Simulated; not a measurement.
Write the native input for the program that does the following.

| Property | Result |
| --- | --- |
| Task | band structure |
| Functional | PBEsol |
| Potentials or basis | all-electron LAPW, scalar-relativistic |
| Cutoff | 294 eV (chosen from the basis error) |
| Basis error allowed | 0.002 eV/atom |
| k mesh | 7 × 7 × 6 |
| Occupations | fermi-dirac, width 0.05 eV |
| Spin | no spin polarisation |

Crystal: PbO (Litharge).

```xyz
4
Lattice="3.9900 0.0000 0.0000 0.0000 3.9900 0.0000 0.0000 0.0000 5.0100" Properties=species:S:1:pos:R:3 pbc="T T T"
Pb    1.9950    0.0000    3.8076
Pb    0.0000    1.9950    1.2024
O     1.9950    1.9950    0.0000
O     0.0000    0.0000    0.0000
```

The input as run:

input.yaml

```yaml
crystal:
  lattice:
    - [3.99, 0.0, 0.0]
    - [0.0, 3.99, 0.0]
    - [0.0, 0.0, 5.01]
  atoms:
    - { symbol: Pb, position: [0.5, 0.0, 0.76] }
    - { symbol: Pb, position: [0.0, 0.5, 0.24] }
    - { symbol: O, position: [0.5, 0.5, 0.0] }
    - { symbol: O, position: [0.0, 0.0, 0.0] }
kpoints:
  mp_grid: { grid: [7, 7, 6] }
  band_path:
    path:
      - [0.0, 0.0, 0.0]
      - [0.0, 0.5, 0.0]
      - [0.5, 0.5, 0.0]
      - [0.0, 0.0, 0.0]
      - [0.0, 0.0, 0.5]
      - [0.0, 0.5, 0.5]
      - [0.5, 0.5, 0.5]
      - [0.0, 0.0, 0.5]
    npoints: 12
scf:
  occupations: { method: fermi_dirac, width: 0.05 }
hamiltonian:
  xc: pbesol
  pseudopotentials: { kind: all_electron, lapw: { basis_error: 0.002 } }
output:
  forces: true
  stress: true
  eigenvalues: true
```

Potentials or basis: all-electron LAPW, scalar-relativistic.

Launch:

```bash
$ dft run input.yaml --threads 2 --pin off --max-ram 8192MiB --backend cpu --events-out ev --progress --plain --runs-dir out
```

Results of the run:

- Pressure: -0.9 GPa
- Largest force: 0.326 eV/Å
- Band gap on the k mesh: 1.36 eV, indirect (least direct gap 2.30 eV)
- Band gap along the path: 1.09 eV, indirect (least direct gap 2.05 eV)

Caveat: spin-orbit coupling is left out, which as a rule narrows the gap of such compounds by several tenths of an eV; the mesh misses the band edges, which the band path finds closer together.

Wall time 53 s on 2 threads of Arm Neoverse V1 (shared host), peak memory 0.58 GiB.
